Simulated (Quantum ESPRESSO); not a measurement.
Crystal: NiSe (Sederholmite).

```xyz
4
Lattice="3.6613 0.0000 0.0000 -1.8307 3.1708 0.0000 0.0000 0.0000 5.3562" Properties=species:S:1:pos:R:3 pbc="T T T"
Se    1.8307    1.0569    4.0171
Se    0.0000    2.1139    1.3391
Ni    0.0000    0.0000    2.6781
Ni    0.0000    0.0000    0.0000
```

```yaml
Program: Quantum ESPRESSO 7.5
Task: single point
Functional: PBE
Potentials_or_basis: SSSP 1.3 efficiency PBE
Cutoff: 748 eV
Density_cutoff: 5987 eV
k_mesh: 8 × 8 × 5
Occupations: fermi-dirac, width 0.05 eV
Spin: collinear spin, ferromagnetic start
Starting_moments: "[0.0, 0.0, 1.0, 1.0] μB"
```

On this cell: pressure -0.2 GPa; largest force under 0.003 eV/Å; net moment 0.00 μB per cell; band gap on the k mesh none (metal or under the smearing width).

The same run follows on a disturbed copy (atoms moved at random, drawn with an rms of 0.05 Å):

```
Se Ni
1.0
     3.66130    0.00000    0.00000
    -1.83065    3.17078    0.00000
     0.00000    0.00000    5.35620
Se Ni
2 2
Direct
  0.66700 0.33290 0.75056
  0.34739 0.67441 0.24629
  0.99325 0.99167 0.49056
  0.01394 0.00965 0.00010
```

Task: What changes?

Result: The energy (extrapolated to zero smearing) moves by +3.5 meV/atom; pressure 0.0 GPa; largest force 0.300 eV/Å; net moment 0.00 μB per cell; band gap on the k mesh none (metal or under the smearing width).

Forces on the atoms (eV/Å):
```
Se   0.089  0.052 -0.132
Se  -0.154 -0.119  0.023
Ni   0.096  0.102  0.266
Ni  -0.031 -0.034 -0.157
```

Stress tensor (GPa, compression positive):
```
 1.03  0.16  0.06
 0.16  0.82  0.03
 0.06  0.03 -1.84
```

Timing: of two timed runs behind this (PBE single point; inputs of 4 atoms), the shorter needed 2.1 min of wall time and the longer 10 min, on 2 MPI ranks of Arm Neoverse V1. Launch command: `OMP_NUM_THREADS=1 mpirun -n 2 pw.x -nk 2 -in pw.in > pw.out`. The hosts were shared with other jobs.
